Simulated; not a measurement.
MoS2 with oxygen replacing S: gradients before and after relaxing the atoms

Start: a supercell of MoS2 (space group P6_3/mmc) built from a COD entry, with all atoms left at the host's positions.

```xyz
36
Lattice="9.5070 0.0000 0.0000 -3.1690 5.4889 0.0000 0.0000 0.0000 12.3240" Properties=species:S:1:pos:R:3 pbc="T T T"
Mo    0.0000    1.8296    3.0810
Mo   -1.5845    4.5741    3.0810
Mo    3.1690    1.8296    3.0810
Mo    1.5845    4.5741    3.0810
Mo    6.3380    1.8296    3.0810
Mo    4.7535    4.5741    3.0810
Mo    1.5845    0.9148    9.2430
Mo    0.0000    3.6592    9.2430
Mo    4.7535    0.9148    9.2430
Mo    3.1690    3.6592    9.2430
Mo    7.9225    0.9148    9.2430
Mo    6.3380    3.6592    9.2430
O     0.0000    1.8296    7.6779
S    -1.5845    4.5741    7.6779
S     3.1690    1.8296    7.6779
S     1.5845    4.5741    7.6779
S     6.3380    1.8296    7.6779
S     4.7535    4.5741    7.6779
S     1.5845    0.9148    1.5159
S     0.0000    3.6592    1.5159
S     4.7535    0.9148    1.5159
S     3.1690    3.6592    1.5159
S     7.9225    0.9148    1.5159
S     6.3380    3.6592    1.5159
S     0.0000    1.8296   10.8081
S    -1.5845    4.5741   10.8081
S     3.1690    1.8296   10.8081
S     1.5845    4.5741   10.8081
S     6.3380    1.8296   10.8081
S     4.7535    4.5741   10.8081
S     1.5845    0.9148    4.6461
S     0.0000    3.6592    4.6461
S     4.7535    0.9148    4.6461
S     3.1690    3.6592    4.6461
S     7.9225    0.9148    4.6461
S     6.3380    3.6592    4.6461
```

Atom numbers follow the list; atoms alike are taken as one site, whose name carries the number of the first.

The numbers come from a DFT calculation (PBE, plane waves and PAW, scalar-relativistic, 420 eV cutoff, Γ-centred 3×4×2 k-points, Fermi–Dirac smearing 0.01 eV).

The largest force at the start is 4.3 eV/Å. Relaxing the ions at fixed cell moves them by 0.459 Å at most (atom 13, O) and 0.085 Å rms.

```json
{"site": "Mo7", "atom": "7", "moved (Å)": "0.063", "first shell before": "5 S at 2.41 Å, 1 O at 2.41 Å", "first shell after": "1 O at 2.08 Å, 5 S at 2.40–2.43 Å", "V_zz before (10²¹ V/m²)": "-8.73", "η before": "0.66"}
{"site": "Mo8", "atom": "8", "moved (Å)": "0.065", "first shell before": "5 S at 2.41 Å, 1 O at 2.41 Å", "first shell after": "1 O at 2.08 Å, 5 S at 2.40–2.43 Å", "V_zz before (10²¹ V/m²)": "-8.72", "η before": "0.66"}
{"site": "Mo9", "atom": "9", "moved (Å)": "0.054", "first shell before": "6 S at 2.41 Å", "first shell after": "6 S at 2.40–2.43 Å", "V_zz before (10²¹ V/m²)": "-7.40", "η before": "0.02"}
{"site": "Mo10", "atom": "10", "moved (Å)": "0.043", "first shell before": "6 S at 2.41 Å", "first shell after": "6 S at 2.40–2.43 Å", "V_zz before (10²¹ V/m²)": "-7.58", "η before": "0.08"}
{"site": "Mo11", "atom": "11", "moved (Å)": "0.072", "first shell before": "5 S at 2.41 Å, 1 O at 2.41 Å", "first shell after": "1 O at 2.07 Å, 5 S at 2.40–2.42 Å", "V_zz before (10²¹ V/m²)": "-8.63", "η before": "0.64"}
{"site": "O", "atom": "13", "moved (Å)": "0.459", "first shell before": "3 Mo at 2.41 Å", "first shell after": "3 Mo at 2.07–2.08 Å", "V_zz before (10²¹ V/m²)": "0.90", "η before": "0.08"}
{"site": "S26", "atom": "26", "moved (Å)": "0.049", "first shell before": "3 Mo at 2.41 Å", "first shell after": "3 Mo at 2.40–2.41 Å", "V_zz before (10²¹ V/m²)": "-5.65", "η before": "0.23"}
{"site": "S27", "atom": "27", "moved (Å)": "0.053", "first shell before": "3 Mo at 2.41 Å", "first shell after": "3 Mo at 2.40–2.41 Å", "V_zz before (10²¹ V/m²)": "-5.40", "η before": "0.19"}
{"site": "S29", "atom": "29", "moved (Å)": "0.050", "first shell before": "3 Mo at 2.41 Å", "first shell after": "3 Mo at 2.40–2.41 Å", "V_zz before (10²¹ V/m²)": "-5.47", "η before": "0.17"}
{"site": "S35", "atom": "35", "moved (Å)": "0.006", "first shell before": "3 Mo at 2.41 Å", "first shell after": "3 Mo at 2.40–2.41 Å", "V_zz before (10²¹ V/m²)": "-5.42", "η before": "0.02"}
```

Q: What are V_zz and η after the relaxation?

A: 

```tsv
site	atom	V_zz after	η after	change of V_zz
Mo7	7	-7.02	0.13	+1.71
Mo8	8	-7.02	0.15	+1.70
Mo9	9	-7.61	0.05	-0.21
Mo10	10	-7.57	0.14	+0.01
Mo11	11	-7.27	0.12	+1.36
O	13	-5.40	0.01	-6.30
S26	26	-6.01	0.16	-0.36
S27	27	-5.83	0.13	-0.43
S29	29	-5.76	0.17	-0.29
S35	35	-5.42	0.01	0.00
```

The largest change of V_zz is on O, from 0.90 to -5.40. In per cent, |V_zz| changes by -20 to +3 on Mo, 0 to +8 on S (all sites that start above 0.5, bar those whose gradient vanishes or changes sign or whose main axis turns by over 40°). Where |V_zz| stays above 0.1 and the axes keep their order, η moves most on Mo7, from 0.66 to 0.13. On Mo10, S26 V_xx and V_yy change places (or their axes turn by over 50°), so the two values of η hide a larger change. V_zz changes sign on O (same axis). The table leaves out 24 of the 34 sites, with |V_zz| up to 7.79; their tensors move by 0.86 at most along any direction. The statements above cover all sites. The host's own positions weren't relaxed first, so part of the change far from the defect can be the host's relaxation.

The defect repeats with the cell of 36 atoms, so it feels its images: sites between two images don't show the values beside a lone defect, and zeros or small values of η there can come from the images' arrangement. Mo and S carry a gradient in the pure host already, so the values there aren't the defect's effect alone. The shape of the repeated cell lowers the symmetry of the defect's site from 3m to 1, so η and the spread among like neighbours partly reflect the cell. Without spin–orbit coupling (the program notes it for Mo) the gradients can shift by some per cent, and by up to a factor of two as the program warns.
Before: With a gap of 0.9 eV on this mesh, small gradients can still move by 0.1 × 10²¹ V/m² or more as the k-mesh gets denser. The neighbours have not yet relaxed around the defect (largest force 4.3 eV/Å), so the values at and beside it are those of a strained start, not of the defect in a real crystal.

Of two timed runs behind this (inputs of 36 atoms), the shorter took 92 s of wall time and the longer 5.4 min, on 4 threads of Arm Neoverse V1. Launch command: `dft run input.yaml --threads 4 --pin off --max-ram 8192MiB --backend cpu --events-out ev --progress --plain --runs-dir out`. The machines were shared, so the times are rough. The program was a development build.
